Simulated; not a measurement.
# SCF questions for Pt

System: Pt, an experimental structure (space group Fm-3m); the cell holds 1 atom. Source: COD entry 1011107, which need not be the ambient phase.

```
Pt
1.0
     0.00000    1.95550    1.95550
     1.95550    0.00000    1.95550
     1.95550    1.95550    0.00000
Pt
1
Direct
  0.00000 0.00000 0.00000
```

Numbers behind element symbols give the atom's place in this list.

Method: development build ahead of 0.2.0, DFT, r2SCAN, PAW, plane waves, scalar-relativistic.

```json
{
 "Plane-wave cutoff": "500 eV",
 "k-point mesh": "12×12×12 (Γ-centred)",
 "Occupations": "Fermi–Dirac smearing, 0.1 eV",
 "Spin": "off"
}
```

The starting density is a sum of atomic densities corrected by a trained network, so it is already close to self-consistency.

Default run: converged in 6 iterations, with no gap on the k-mesh. The search for lower states is off, and runs that name a mixer don't switch to direct minimisation.

Outcome with linear mixing, β 0.3, no preconditioner (limit 80 iterations)?

Converged in 16 iterations: the same free energy.

Change to Broyden, β 0.3, preconditioner local Kerker (limit 80 iterations). Does it converge, and to what?

Converged in 10 iterations: the same free energy.

Outcome with k-point mesh 6x6x6 (limit 80 iterations)?

Converged in 6 iterations: free energy shifted by -101 meV/atom, pressure 3.9 GPa against 6.8.

Change to linear mixing, β 0.05, no preconditioner (limit 80 iterations). Does it converge, and to what?

Not converged after 80 iterations. The residual is still falling at the end, but too slowly: by 4.5 decades in 80 iterations (from 2.4e-02 to 7.8e-07 eV); the run has run out of iterations.

Rank these settings by the iterations they needed, fewest first.
A. linear mixing, β 0.3, no preconditioner
B. Broyden, β 0.1, history 4, no preconditioner
C. Broyden, β 0.5, history 8, no preconditioner
D. Broyden, β 0.3, preconditioner local Kerker
E. linear mixing, β 0.1, no preconditioner

C (6), B (9), D (10), A (16), E (50).

Timing: 8 timed runs behind this (1 unconverged or failed) lasted 0.8 to 7.5 s of wall time each (median 2 s), on 2 threads of Arm Neoverse V1. Launch command: `dft run input.yaml --threads 2 --pin off --max-ram 5120MiB --backend cpu --events-out ev --progress --plain --runs-dir out`. The hosts were shared, so the times are rough.
